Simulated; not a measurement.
Au under changes of volume

One of the cells (16.855 Å³/atom); the others are scaled copies at fixed shape and fractional positions:

```
Au
1.0
     0.00000    2.03500    2.03500
     2.03500    0.00000    2.03500
     2.03500    2.03500    0.00000
Au
1
Direct
  0.00000 0.00000 0.00000
```

* Program: an electronic-structure code
* Functional: r2SCAN
* Dispersion: D3(BJ)
* Potentials or basis: all-electron LAPW, non-relativistic
* Cutoff: 250 eV (chosen from the basis error)
* Basis error allowed: 0.001 eV/atom
* k mesh: 11 × 11 × 11
* Occupations: tetrahedron
* Spin: no spin polarisation

```tsv
volume (Å³/atom)	energy over the lowest point (meV/atom)	pressure (GPa)
15.843	412.17	49.7
16.181	314.71	43.0
16.518	230.54	37.1
16.855	158.19	31.8
17.192	?	?
17.529	43.98	22.8
17.866	0.00	19.0
```

Task: What does the run at 17.192 Å³/atom give?

Result: Energy over the lowest point 96.37 meV/atom; pressure 27.0 GPa.

Worked out: A Birch-Murnaghan fit of order 3 (a polynomial in V^(-2/3)) to the other rows has no minimum within the range. It gives 96.36 meV/atom at 17.192 Å³/atom, against the run's 96.37, and -dE/dV = 27.1 GPa, against 27.0.

Energies are extrapolated to zero smearing.

Caveats: relativity is left out, which matters for the heavier elements; pairwise dispersion overbinds metals, which lowers pressure and volume; with tetrahedron occupations forces and stress needn't match the slope of the energy; the dispersion damping was fitted for another functional or another form of the correction.

Time and hardware: 7 timed runs behind this (r2SCAN+D3(BJ) single point) needed 5.2 to 5.4 s of wall time each (median 5.3 s), on one thread of Intel Xeon 6975P-C (Granite Rapids). Launch command: `dft run input.yaml --threads 1 --pin off --max-ram 2560MiB --backend cpu --events-out ev --progress --plain --runs-dir out`. The hosts were shared with other jobs. The program was a development build.
